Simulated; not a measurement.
# Ta2Se: band structure with PBEsol+U

The system is Ta2Se.

```xyz
6
Lattice="3.3750 0.0000 0.0000 0.0000 3.3750 0.0000 0.0000 0.0000 9.8320" Properties=species:S:1:pos:R:3 pbc="T T T"
Ta    0.0000    1.6875    9.0690
Ta    1.6875    0.0000    0.7630
Ta    0.0000    1.6875    2.4059
Ta    1.6875    0.0000    7.4261
Se    0.0000    1.6875    6.2286
Se    1.6875    0.0000    3.6034
```

```json
{"Program": "unnamed code", "Task": "band structure", "Functional": "PBEsol", "Potentials or basis": "built-in PAW", "Cutoff": "420 eV (not typed: the program's choice for these potentials)", "k mesh": "8 × 8 × 3", "Occupations": "fermi-dirac, width 0.05 eV", "Spin": "no spin polarisation", "Hubbard terms": "Ta d U = 2 eV", "Path": "[[\"G\", \"X\", \"M\", \"G\", \"Z\", \"R\", \"A\", \"Z\"], [\"X\", \"R\"], [\"M\", \"A\"]]", "Points for each segment of the path": "14", "Hubbard projectors": "ortho-atomic (the default)", "Double counting": "fll (the default)"}
```

* Pressure: -1.5 GPa
* Largest force: 0.085 eV/Å
* Band gap on the k mesh: none (metal or under the smearing width)

Forces on the atoms (eV/Å):
```
Ta   0.000  0.000  0.004
Ta   0.000  0.000 -0.004
Ta   0.000  0.000 -0.085
Ta   0.000  0.000  0.085
Se   0.000  0.000  0.059
Se   0.000  0.000 -0.059
```

Stress tensor (GPa, compression positive):
```
-1.74  0.00  0.00
 0.00 -1.74  0.00
 0.00  0.00 -1.05
```

Levels at the corners of the path, in eV from the Fermi level:
| point | band 40 | band 41 | band 42 | band 43 | band 44 | band 45 |
| --- | --- | --- | --- | --- | --- | --- |
| Γ | -0.09 | 0.09 | 0.09 | 0.31 | 0.31 | 0.78 |
| X | -1.43 | -1.16 | -1.16 | 0.52 | 0.52 | 1.20 |
| M | -1.99 | -0.47 | -0.47 | 1.31 | 1.31 | 2.84 |
| Γ | -0.09 | 0.09 | 0.09 | 0.31 | 0.31 | 0.78 |
| Z | -0.09 | 0.09 | 0.09 | 0.30 | 0.30 | 0.78 |
| R | -1.47 | -0.96 | -0.96 | 0.75 | 0.75 | 1.43 |
| A | -1.99 | -0.44 | -0.44 | 0.74 | 0.74 | 2.88 |
| Z | -0.09 | 0.09 | 0.09 | 0.30 | 0.30 | 0.78 |
| X | -1.43 | -1.16 | -1.16 | 0.52 | 0.52 | 1.20 |
| R | -1.47 | -0.96 | -0.96 | 0.75 | 0.75 | 1.43 |
| M | -1.99 | -0.47 | -0.47 | 1.31 | 1.31 | 2.84 |
| A | -1.99 | -0.44 | -0.44 | 0.74 | 0.74 | 2.88 |

Eigenvalues of the final occupation matrices:
| site | spin | trace | eigenvalues |
| --- | --- | --- | --- |
| site 1 | 1 | 2.05 | 0.30 0.33 0.45 0.48 0.48 |
| site 2 | 1 | 2.05 | 0.30 0.33 0.45 0.48 0.48 |
| site 3 | 1 | 2.04 | 0.35 0.38 0.40 0.46 0.46 |
| site 4 | 1 | 2.04 | 0.35 0.38 0.40 0.46 0.46 |

Run time: 47 s on 2 threads of Intel(R) Xeon(R) Processor @ 2.50GHz (Skylake/Cascade Lake), with other jobs on the host, peak memory 1 GiB.

Caveat: spin-orbit coupling is left out, which moves the levels of the heavy elements; U without spin polarisation on a metal has little footing; the PAW data sets come from PBE, with cores solved anew for the run's functional, which leaves a small shift of forces and pressure.
